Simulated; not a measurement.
**SnP: relativity, spin-orbit coupling and the nucleus**

What happens to SnP at a fixed cell under these changes: no relativity; spin-orbit coupling on?

Computed with an electronic-structure code (DFT, at the level named in each step, unless a step's input says otherwise).

## Step 1: The starting structure

The structure is cubic, space group Fm-3m (No. 225). The conventional cell has a = 5.559 Å, b = 5.559 Å, c = 5.559 Å, α = 90.00°, β = 90.00°, γ = 90.00°. Sn (site symmetry m-3m) has 6 P at 2.78 Å as nearest neighbours. Around P (site symmetry m-3m) lie 6 Sn at 2.78 Å.

Coordinates:

```
Sn P
1.0
     0.00000    2.77934    2.77934
     2.77934    0.00000    2.77934
     2.77934    2.77934    0.00000
Sn P
1 1
Direct
  0.50000 0.50000 0.50000
  0.00000 0.00000 0.00000
```

Structure from a Materials Project entry, not relaxed further.

Atoms are numbered in the order of the input: Sn1, P2.

## Step 2: No relativity, LAPW

Input file input.yaml:

```yaml
crystal:
  lattice:
    - [0.0, 2.7793363473, 2.7793363473]
    - [2.7793363473, 0.0, 2.7793363473]
    - [2.7793363473, 2.7793363473, 0.0]
  atoms:
    - { symbol: Sn, position: [0.5, 0.5, 0.5] }
    - { symbol: P, position: [0.0, 0.0, 0.0] }
kpoints:
  mp_grid: { grid: [10, 10, 10] }
  band_path:
    path:
      - [0.0, 0.0, 0.0]
      - [0.5, 0.0, 0.5]
      - [0.625, 0.25, 0.625]
      - [0.375, 0.375, 0.75]
      - [0.0, 0.0, 0.0]
      - [0.5, 0.5, 0.5]
      - [0.5, 0.25, 0.75]
      - [0.5, 0.0, 0.5]
    npoints: 5
scf:
  occupations: { method: fermi_dirac, width: 0.05 }
hamiltonian:
  xc: pbesol
  pseudopotentials:
    kind: all_electron
    lapw: { basis_error: 0.0005 }
    relativity: none
output:
  forces: true
  stress: true
  eigenvalues: true
```

On the command line:

```
$ dft run input.yaml --threads 1 --pin off --max-ram 2048MiB --backend cpu --events-out ev --progress --plain --runs-dir out
```

What it wrote, cut to the lines that bear on the results:

```text
LAPW: plane waves up to 7.398 Å⁻¹, error target 5.0e-4 eV per atom; P in spheres of 1.213 Å, 13 of its electrons in bands, Dirac shells []; Sn in spheres of 1.567 Å, 22 of its electrons in bands, Dirac shells []
[...]
Pseudopotentials: kind: all_electron
Pseudopotential: Sn, LAPW, valence charge 22, Schrödinger's equation, point nucleus
Pseudopotential: P, LAPW, valence charge 13, Schrödinger's equation, point nucleus
Functional definition: PBEsol
[...]
Crystal: 2 atoms, lattice volume = 42.939 Å³
Basis set: ecut = 208.54131212978007 eV, 283 PW (Γ), exchange–correlation at level 2
Bands: 22, of which v1, the nominal top of the filled ones, is band 18 counted from 1 (17 counted from 0)
Symmetry: 48 space group operations
Space group: Fm-3m (ITA 225), of the structure as read, at distance tolerance 3.5e-5 Å
k-points: 47 of 1000
[...]
SCF iter   1: F=—  HF=-173149.626552 eV  |F-HF|=—  |Δ(HF+E_count)|=         —  Δρ=2.66e-2  dr2=5.50e-1  ethr=1.57e-3  ⟨swp⟩=2.0  Hψ=6827  notcnv=0
[...]
the basis was enlarged: its passes take 48.9 KiB over the memory plan, 1 of 1 planned eigensolver slots
[...]
SCF iter   6: F=-173149.423665 eV  HF=-173149.423665 eV  |F-HF|=3.07e-8  |Δ(HF+E_count)|=   3.55e-7  Δρ=1.15e-5  dr2=5.95e-8  ethr=9.60e-9  ⟨swp⟩=2.0  Hψ=3009  notcnv=0
[...]
NSCF: frozen V_eff on 36 k-points
SCF converged after 6 iterations
Free energy (F): -173149.423665 eV
[...]
E sigma→0 (E₀):  -173149.420384 eV
Entropy (-TS):   -0.006562 eV (-3.281 meV/atom)
Fermi energy:    13.051372 eV
[...]
--- Forces (eV/Å), atoms counted from 1 ---
  atom   1  Sn     0.00000000    -0.00000000     0.00000000
  atom   2  P     -0.00000000     0.00000000    -0.00000000
[...]
--- Stress (GPa, compression-positive) ---
       -1.727970       0.000000      -0.000000
        0.000000      -1.727970      -0.000000
       -0.000000      -0.000000      -1.727970
  P = ⅓ Tr σ = -1.7280 GPa (-17.280 kbar)
--- Band table (eV; the first three rows and the last of 47) ---
  k-point 0: bands = ["-154.3652", "-106.7370", "-106.0552", "-106.0552", "-106.0552", "-70.3115", "-70.3115", "-70.3115", "-10.1845", "-10.1845", "-10.1776", "-10.1776", "-10.1776", "-0.2875", "11.3908", "11.3908", "11.3908", "11.6667", "18.1927", "18.1927", "18.1927", "18.7102"]
[...]
```

Wall time 10 s (1 thread of Arm Neoverse V1, shared host).

This run gives: pressure -1.73 GPa; no gap.

## Step 3: Spin-orbit coupling on, LAPW

input.yaml: that of step 2 with these lines changed.

```diff
@@ -25,6 +25,3 @@
   xc: pbesol
-  pseudopotentials:
-    kind: all_electron
-    lapw: { basis_error: 0.0005 }
-    relativity: none
+  pseudopotentials: { kind: all_electron, lapw: { basis_error: 0.0005 } }
 output:
@@ -33 +30,4 @@
   eigenvalues: true
+magnetization:
+  noncollinear: true
+  spin_orbit: true
```

On the command line:

```
$ dft run input.yaml --threads 1 --pin off --max-ram 2048MiB --backend cpu --events-out ev --progress --plain --runs-dir out
```

What it wrote:

```text
LAPW: plane waves up to 7.403 Å⁻¹, error target 5.0e-4 eV per atom; Dirac's equation on spinors; P in spheres of 1.212 Å, 13 of its electrons in bands; Sn in spheres of 1.567 Å, 22 of its electrons in bands
Engine: dft
Pseudopotentials: kind: all_electron
Pseudopotential: Sn, LAPW, valence charge 22, Dirac's equation, gaussian nucleus
Pseudopotential: P, LAPW, valence charge 13, Dirac's equation, gaussian nucleus
Functional definition: PBEsol
  exchange = pbesol_x
  correlation = pbesol_c
non-collinear run that drives no moment, with spin-orbit: no starting moment large enough to seed its density (crystal.atoms[].spin), no starting occupations that ask for one, no magnetisation constraint and no magnetic field, so the semilocal B_xc is pinned to zero
Crystal: 2 atoms, lattice volume = 42.939 Å³
Basis set: ecut = 208.80097213965723 eV, 283 PW (Γ), exchange–correlation at level 2
Bands: 44, of which v1, the nominal top of the filled ones, is band 35 counted from 1 (34 counted from 0)
Symmetry: 48 space group operations + 48 with time reversal
Magnetic group: BNS 225.117 (UNI 1619), of the structure as read, at distance tolerance 3.5e-5 Å
k-points: 47 of 1000
Non-local potential: Sn, projectors of the file, none
Non-local potential: P, projectors of the file, none
Initial density: superposition of atomic densities (chi_scale 0.1, normalization cell, long waves kept (reshape's long-wave potential 0.00 eV rms))
Initial wavefunctions: plane waves of lowest kinetic energy (no species holds an atomic orbital)
Functional: x = pbesol(κ = 0.804, μ = 0.12345679012345678), c = pbesol(β = 0.046)
iter 1 solved again at ethr=1.43e-3 eV; its pass at ethr=1.00e-1 eV (dr2=5.02e-1 eV) is discarded
SCF iter   1: F=—  HF=-177357.798018 eV  |F-HF|=—  |Δ(HF+E_count)|=         —  Δρ=2.53e-2  dr2=5.03e-1  dr2_m=0.00e0 (ungated)  ethr=1.43e-3  |M|=0.00e0 ∫|m|=0.00e0 μB  β_m=0.30  ⟨swp⟩=2.0  Hψ=13524  notcnv=0
preconditioner: auto → Kerker (q_TF=auto, 2.637 Å⁻¹)  [metal: Δε(μ)=0.104 eV  Ē_g=17.874 eV  σ=0.050 eV  W_gap=0.44  n_scr=14 (ndim 8)  ℏωp=24.7 eV  f_vac=0.000  D(μ)=0.47/eV (n_scr^D=0)]
spin=Noncollinear: Kerker preconditioning applied to the charge; magnetization (m_x, m_y, m_z) channels mix plain (no charge-response kernel on spin).
SCF iter   2: F=—  HF=-177357.683331 eV  |F-HF|=—  |Δ(HF+E_count)|=   1.15e-1  Δρ=1.83e-2  dr2=2.56e-1  dr2_m=0.00e0 (ungated)  ethr=1.43e-3  |M|=0.00e0 ∫|m|=0.00e0 μB  β_m=0.49  ⟨swp⟩=2.0  Hψ=6413  notcnv=0
SCF iter   3: F=—  HF=-177357.612550 eV  |F-HF|=—  |Δ(HF+E_count)|=   7.08e-2  Δρ=7.46e-3  dr2=4.08e-2  dr2_m=0.00e0 (ungated)  ethr=7.31e-4  |M|=0.00e0 ∫|m|=0.00e0 μB  β_m=0.71  ⟨swp⟩=2.0  Hψ=6375  notcnv=0
iter 4 solved again at ethr=6.09e-6 eV; its pass at ethr=1.17e-4 eV (dr2=2.13e-3 eV) is discarded
SCF iter   4: F=—  HF=-177357.609579 eV  |F-HF|=—  |Δ(HF+E_count)|=         —  Δρ=1.84e-3  dr2=2.13e-3  dr2_m=0.00e0 (ungated)  ethr=6.09e-6  |M|=0.00e0 ∫|m|=0.00e0 μB  β_m=0.71  ⟨swp⟩=2.0  Hψ=10390  notcnv=0
the basis was enlarged: its passes take 947.9 KiB over the memory plan, 1 of 1 planned eigensolver slots
SCF iter   5: F=—  HF=-177357.608705 eV  |F-HF|=—  |Δ(HF+E_count)|=   8.74e-4  Δρ=5.17e-4  dr2=9.44e-5  dr2_m=0.00e0 (ungated)  ethr=6.09e-6  |M|=0.00e0 ∫|m|=0.00e0 μB  β_m=0.76  ⟨swp⟩=2.0  Hψ=5965  notcnv=0
SCF iter   6: F=—  HF=-177357.608748 eV  |F-HF|=—  |Δ(HF+E_count)|=   4.35e-5  Δρ=2.29e-4  dr2=1.77e-5  dr2_m=0.00e0 (ungated)  ethr=2.70e-7  |M|=0.00e0 ∫|m|=0.00e0 μB  β_m=0.88  ⟨swp⟩=2.3  Hψ=6003  notcnv=0
SCF iter   7: F=—  HF=-177357.608765 eV  |F-HF|=—  |Δ(HF+E_count)|=   1.70e-5  Δρ=4.41e-5  dr2=8.16e-7  dr2_m=0.00e0 (ungated)  ethr=5.05e-8  |M|=0.00e0 ∫|m|=0.00e0 μB  β_m=0.94  ⟨swp⟩=3.0  Hψ=6202  notcnv=0
SCF iter   8: F=-177357.608766 eV  HF=-177357.608766 eV  |F-HF|=6.66e-9  |Δ(HF+E_count)|=   9.23e-7  Δρ=1.13e-5  dr2=8.82e-8  dr2_m=0.00e0 (ungated)  ethr=2.33e-9  |M|=0.00e0 ∫|m|=0.00e0 μB  ⟨swp⟩=3.0  Hψ=6286  notcnv=0
SCF 1 converged in 8 iterations: F = -177357.608766 eV  dr2 = 8.82e-8
NSCF: frozen V_eff on 36 k-points
SCF converged after 8 iterations
Magnetization: |M| = 0.0000 μB,  M = (+0.0000, +0.0000, +0.0000) μB
Absolute magnetization: 0.0000 μB (∫|m|)
  site 0: m = (+0.0000, +0.0000, +0.0000) μB, |m| = 0.0000 μB  (R = 1.57 Å)
  site 1: m = (+0.0000, +0.0000, +0.0000) μB, |m| = 0.0000 μB  (R = 1.21 Å)
Free energy (F): -177357.608766 eV
Harris-Foulkes:  -177357.608766 eV  (|F-HF|=6.66e-9)
Internal energy: -177357.602331 eV  (E = F + TS)
E sigma→0 (E₀):  -177357.605549 eV
Entropy (-TS):   -0.006435 eV (-3.218 meV/atom)
Fermi energy:    12.616920 eV
--- Per-component energies (eV) ---
  E_band       = -1645.455669
  E_kinetic    = 186264.476142
  E_xc         = -5040.079066
  E_electrostatic = -358581.999407  (all electrons and nuclei)
  E_smearing   = -0.006435  (= −TS)
  E_closure    = 0.000000  (closes the sum)
  E_atoms      = -177347.503194  (free atoms, spherical and without spin; not in F)
  Σ components = -177357.608766   (vs F -177357.608766, Δ=0.00e0)
  Basis errors (estimates in eV, not in F): energy 1.8e-4 per atom: plane waves 1.6e-4 (8.8e-5 summed), levels above the bands 9.3e-54, relativity 2.6e-8, radial functions 1.7e-5, core shells 1.1e-9; eigenvalues (radial functions only) 8.6e-7; not estimated: angular momenta, meshes, grids; target (lapw.basis_error) 5.0e-4; muffin-tin radii P 1.212 Å, Sn 1.567 Å
--- Forces (eV/Å), atoms counted from 1 ---
  atom   1  Sn     0.00000000     0.00000000     0.00000000
  atom   2  P      0.00000000     0.00000000     0.00000000
  max |Σ_I F_I| component: 1.16e-25 eV/Å
--- Stress (GPa, compression-positive) ---
       -1.850923       0.000000       0.000000
        0.000000      -1.850923      -0.000000
        0.000000      -0.000000      -1.850923
  P = ⅓ Tr σ = -1.8509 GPa (-18.509 kbar)
--- Band table (eV; the first three rows and the last of 47) ---
  k-point 0: bands = ["-155.5530", "-155.5530", "-116.7686", "-116.7686", "-106.9121", "-106.9121", "-105.9977", "-105.9977", "-105.9977", "-105.9977", "-77.9017", "-77.9017", "-70.3087", "-70.3087", "-70.3087", "-70.3087", "-9.5975", "-9.5975", "-9.5975", "-9.5975", "-8.5624", "-8.5624", "-8.5624", "-8.5624", "-8.5567", "-8.5567", "-0.6864", "-0.6864", "10.6943", "10.6943", "11.0548", "11.0548", "11.2814", "11.2814", "11.2814", "11.2814", "17.9262", "17.9262", "18.1779", "18.1779", "18.1779", "18.1779", "18.2225", "18.2225"]
  k-point 1: bands = ["-155.5530", "-155.5530", "-116.7686", "-116.7686", "-106.9121", "-106.9121", "-105.9977", "-105.9977", "-105.9977", "-105.9977", "-77.9017", "-77.9017", "-70.3087", "-70.3087", "-70.3087", "-70.3087", "-9.5976", "-9.5976", "-9.5961", "-9.5961", "-8.5638", "-8.5638", "-8.5607", "-8.5607", "-8.5549", "-8.5549", "-0.5550", "-0.5550", "9.3206", "9.3206", "11.1405", "11.1405", "11.2887", "11.2887", "12.3316", "12.3316", "17.0587", "17.0587", "17.4563", "17.4563", "17.5905", "17.5905", "18.5220", "18.5220"]
  k-point 2: bands = ["-155.5530", "-155.5530", "-116.7686", "-116.7686", "-106.9121", "-106.9121", "-105.9977", "-105.9977", "-105.9977", "-105.9977", "-77.9018", "-77.9018", "-70.3087", "-70.3087", "-70.3087", "-70.3087", "-9.5979", "-9.5979", "-9.5926", "-9.5926", "-8.5675", "-8.5675", "-8.5563", "-8.5563", "-8.5499", "-8.5499", "-0.1653", "-0.1653", "7.6392", "7.6392", "11.2004", "11.2004", "11.3277", "11.3277", "13.2026", "13.2026", "15.8652", "15.8652", "16.2662", "16.2662", "16.4544", "16.4544", "18.8964", "18.8964"]
  k-point 46: bands = ["-155.5530", "-155.5530", "-116.7686", "-116.7686", "-106.9121", "-106.9121", "-105.9977", "-105.9977", "-105.9977", "-105.9977", "-77.9018", "-77.9018", "-70.3089", "-70.3089", "-70.3088", "-70.3088", "-9.5941", "-9.5941", "-9.5888", "-9.5888", "-8.5756", "-8.5756", "-8.5557", "-8.5557", "-8.5272", "-8.5272", "2.6861", "2.6861", "5.4998", "5.4998", "7.0299", "7.0299", "7.7971", "7.7971", "12.5500", "12.5500", "15.6941", "15.6941", "17.1691", "17.1691", "19.0408", "19.0408", "21.1310", "21.1310"]
```

Run time: 98 s. Hardware: 1 thread of Arm Neoverse V1, shared host.

This run gives: pressure -1.85 GPa; no gap.

At the corners of the path (eV, zero at the Fermi level):

| point | band 33 | band 34 | band 35 | band 36 | band 37 | band 38 | band 39 |
| --- | --- | --- | --- | --- | --- | --- | --- |
| Γ | -1.34 | -1.34 | -1.34 | -1.34 | 5.31 | 5.31 | 5.56 |
| X | -3.71 | -3.71 | -3.54 | -3.54 | 2.32 | 2.32 | 7.37 |
| U | -2.99 | -2.99 | -1.91 | -1.91 | 4.09 | 4.09 | 4.84 |
| K | -2.99 | -2.99 | -1.91 | -1.91 | 4.09 | 4.09 | 4.84 |
| Γ | -1.34 | -1.34 | -1.34 | -1.34 | 5.31 | 5.31 | 5.56 |
| L | -0.96 | -0.96 | 0.74 | 0.74 | 1.15 | 1.15 | 1.39 |
| W | -5.16 | -5.16 | 0.68 | 0.68 | 2.27 | 2.27 | 5.47 |
| X | -3.71 | -3.71 | -3.54 | -3.54 | 2.32 | 2.32 | 7.37 |

## Step 4: Spin-orbit coupling on, PAW

input.yaml: that of step 3 with these lines changed.

```diff
@@ -25,3 +25,3 @@
   xc: pbesol
-  pseudopotentials: { kind: all_electron, lapw: { basis_error: 0.0005 } }
+  pseudopotentials: { kind: paw_fr }
 output:
@@ -30,2 +30,3 @@
   eigenvalues: true
+  efg: { contact_densities: true }
 magnetization:
```

On the command line:

```
$ dft run input.yaml --threads 1 --pin off --max-ram 2048MiB --backend cpu --events-out ev --progress --plain --runs-dir out
```

What it wrote, cut to the lines that bear on the results:

```text
[...]
Pseudopotentials: kind: paw_fr
Pseudopotential: Sn, paw_fr, valence charge 14, recommended cutoff 420 eV (normal)#standard-fr
Pseudopotential: P, paw_fr, valence charge 5, recommended cutoff 420 eV (normal)#standard-fr
Functional definition: PBEsol
[...]
non-collinear run that drives no moment, with spin-orbit: no starting moment large enough to seed its density (crystal.atoms[].spin), no starting occupations that ask for one, no magnetisation constraint and no magnetic field, so the semilocal B_xc is pinned to zero
Crystal: 2 atoms, lattice volume = 42.939 Å³
Basis set: ecut = 420 eV, 869 PW (Γ), exchange–correlation on 54×54×54 points (8 copies of the dense FFT grid, shifted against one another)
Bands: 28, of which v1, the nominal top of the filled ones, is band 19 counted from 1 (18 counted from 0)
Symmetry: 48 space group operations + 48 with time reversal
[...]
Free energy (F): -6692.034113 eV
[...]
E sigma→0 (E₀):  -6692.030894 eV
Entropy (-TS):   -0.006438 eV (-3.219 meV/atom)
Fermi energy:    10.294656 eV
[...]
--- Forces (eV/Å), atoms counted from 1 ---
  atom   1  Sn     0.00000000     0.00000000     0.00000000
  atom   2  P      0.00000000    -0.00000000     0.00000000
[...]
--- Stress (GPa, compression-positive) ---
       -1.853402      -0.000000       0.000000
       -0.000000      -1.853402      -0.000000
        0.000000       0.000000      -1.853402
  P = ⅓ Tr σ = -1.8534 GPa (-18.534 kbar)
--- PAW observables at the nuclei: V_zz in 10²¹ V/m², potentials from the cell's mean, atoms counted from 1 ---
  atom   1  Sn V_zz =    +0.000000   η = 0.0000   by run symmetry: forbidden
            electrostatic potential = -8179.521003 V   contact ρ = 1237910.405870 e/Å³
  atom   2  P  V_zz =    +0.000000   η = 0.0000   by run symmetry: forbidden
            electrostatic potential = -1497.660070 V   contact ρ = 15969.151430 e/Å³
--- Band table (eV; the first three rows and the last of 47) ---
[...]
```

It took 20 s on 1 thread of Arm Neoverse V1, shared host.

This run gives: pressure -1.85 GPa; no gap.

## Step 5: Comparison

```
                         run  pressure (GPa)  SCF cycles, all passes  time
         no relativity, LAPW           -1.73                       6  10 s
spin-orbit coupling on, LAPW           -1.85                       8  98 s
 spin-orbit coupling on, PAW           -1.85                       7  20 s
```

## Step 6: What came out

| quantity | value |
| --- | --- |
| pressure, no relativity, LAPW | -1.73 GPa |
| pressure, spin-orbit coupling on, LAPW | -1.85 GPa |

Going from no relativity to the run with spin-orbit coupling (scalar and spin-orbit effects together) moves the pressure by -0.12 GPa; the heaviest element has Z = 50. With spin-orbit coupling: in pressure, PAW differs from LAPW by less than 0.01 GPa.
